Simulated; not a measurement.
Zone-centre phonons of SbAs: input and output

These are results of an electronic-structure code, DFT PBEsol, scalar-relativistic, plane waves, PAW, not measurements.

Launched with:
```bash
dft run input.yaml --threads 1 --pin off --max-ram 3072MiB --backend cpu --events-out ev --progress --plain --runs-dir out
```

Input (bare energies are in eV):
```yaml
crystal:
  lattice:
    - [2.0379759212, 1.1766259467, 3.3279119959]
    - [-2.0379759212, 1.1766259467, 3.3279119959]
    - [0.0, -2.3532518934, 3.3279119959]
  atoms:
    - { symbol: Sb, position: [0.5, 0.5, 0.5] }
    - { symbol: As, position: [0.0, 0.0, 0.0] }
basis:
  ecutwfc: 420
kpoints:
  mp_grid: { grid: [12, 12, 12] }
hamiltonian:
  xc: pbesol
scf:
  occupations: { method: fermi_dirac, width: 0.15 }
output:
  eigenvalues: true
phonons:
  method: dfpt
  eigenvectors: true
```

Results section of the output:
```
--- Phonons (Γ-DFPT): 4 representative perturbations + reference, on 476 of 1728 k-points (Σ response iterations 12) ---
  k mesh reduced under 2 symmetry operations, with k and −k counted as one. Each operation leaves every solved perturbation unchanged. A smaller set is not used because it would not reduce the number of displacements ...
  ASR residual: 2.392e-5 → 0.000e0 eV/Å²; symmetrization residual: 1.562e-5 eV/Å²
  ASR residual per site (eV/Å²): 2.39e-5 2.78e-6
  Γ frequencies (cm⁻¹): -121.48 -121.48 -121.46 0.00 0.00 0.00
  non-analytic LO–TO correction: not included (Born effective charges unavailable; polar crystals: no LO–TO splitting at Γ)
```

Time: 3.6 min on 1 thread of Arm Neoverse V1, on a shared host, peak memory 1.5 GiB.

In a metal, frequencies and elastic constants depend on the k mesh and the smearing, soft modes and shear constants most.

Negative frequencies stand for imaginary ones: the cell is unstable against these modes.